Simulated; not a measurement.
## Ta2O5: ¹⁷O NMR of the central transition

Cell: a Materials Project structure (computed, not necessarily an observed phase), atoms as given.

```cif
data_Ta2O5
_symmetry_space_group_name_H-M 'Pmmn:1'
_symmetry_Int_Tables_number 59
_cell_length_a 3.8409
_cell_length_b 13.0373
_cell_length_c 3.8742
_cell_angle_alpha 90.000
_cell_angle_beta 90.000
_cell_angle_gamma 90.000
loop_
_atom_site_label
_atom_site_type_symbol
_atom_site_symmetry_multiplicity
_atom_site_Wyckoff_symbol
_atom_site_fract_x
_atom_site_fract_y
_atom_site_fract_z
Ta Ta 4 e 0.0000 0.1458 0.0227
O5 O 4 e 0.5000 0.1852 0.0021
O9 O 4 e 0.0000 0.8511 0.5076
O12 O 2 a 0.5000 0.5000 0.9950
```

One atom of each set is listed.

Level of theory: DFT, PBE, plane waves and PAW (field gradients read without the response of the frozen cores, which leaves them typically 4 to 6 % off), with spin–orbit coupling, 420 eV cutoff, Γ-centred 5×2×5 k-points, Fermi–Dirac smearing 0.02 eV.

¹⁷O has I = 5/2 and Q = -25.58 mb (Pyykkö 2018); at 9.4 T its Larmor frequency is ν₀ = 54.3 MHz. Only the quadrupole interaction is simulated: positions count from each site's isotropic chemical shift, and J coupling is left out, as are shift anisotropy and dipolar coupling, which fast spinning averages.

The O sites: O5 (4 atoms; 3 Ta at 1.99–2.21 Å); O9 (4 atoms; 2 Ta at 1.88–2.00 Å, angle 178°); O12 (2 atoms; 2 Ta at 1.90 Å, angle 176°).

Fitted components of the simulated spectrum:

```
component  |C_Q| (MHz)     η
        A        0.266  0.37
        B         3.00  0.07
        C         3.48  0.50
```

(1) Which site most likely gives which component?

Answers

(1) By the calculation, A is O9, B is O12, C is O5. At O9 V_zz points along the line of its two bonds (within 8°). At O5 V_zz stands upright on the plane through its three neighbours (within 4°). Like point charges on the first shell alone (each adding as 1/d³) would give another order (O5 < O9 < O12): the covalent part of each bond and the atoms beyond the first shell count as well.

The run took 2.6 min of wall time (2.6 min of CPU time) and 1.2 GiB at its peak, on 1 thread of Intel Xeon Platinum 8259CL CPU @ 2.50GHz (Skylake/Cascade Lake) (x86_64; 8 cores open to the job, memory cap 3.0 GiB, no GPU), a shared host with a load of 0.4 a core.
